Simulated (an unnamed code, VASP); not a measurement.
HgSe: VASP beside the unnamed code

```
Hg Se
1.0
     0.00000    2.90461    2.78843
     2.90461    0.00000    2.78843
     2.90461    2.90461    0.00000
Hg Se
1 1
Cartesian
  0.0000 0.0000 0.0000
  2.9046 2.9046 2.7884
```

Change from the starting cell: strain = -0.04.

Alike in both runs: task single point; functional PBE; k mesh 8 × 8 × 8; occupations fermi-dirac, width 0.05 eV; no spin polarisation.

```csv
,VASP,unnamed code
version,VASP 6.6.1,unnamed code
potentials or method,"VASP PAW PBE potentials, release 64 (Hg, Se)",unnamed-code PAW
plane-wave cutoff (eV),520,420
valence electrons in the cell,18,36
```

|  | VASP | unnamed code | unnamed code less VASP |
| --- | --- | --- | --- |
| gap on the k mesh at the Fermi level (eV) | none | none | - |
| pressure (GPa) | 2.6 | 2.3 | -0.33 |
| largest component of the traceless stress (GPa) | 1.46 | 1.36 | -0.099 |

A gap of «none» marks a metal or a gap that the smearing closes. The functional is the same, so the differences come from potentials, cutoffs and numerics. The two sets of potentials don't hold the same shells in valence.

Spin-orbit coupling is left out, which matters for the levels of Hg.

How long it took:

|  | VASP | unnamed code |
| --- | --- | --- |
| wall time | not given | 2.7 s |
| run on | 1 core | 2 threads |
| processor | Intel Xeon Platinum 8175M (Skylake/Cascade Lake) | Arm Neoverse N1 |
| launch command | `mpirun -np 1 vasp_std > vasp.out` | `dft run input.yaml --threads 2 --pin off --max-ram 5632MiB --backend cpu --events-out ev --progress --plain --runs-dir out` |

Each run was timed once on a host shared with other jobs, which can slow it. A time includes anything else that the run computed. The unnamed code was a development build. These times show the scale of the cost.
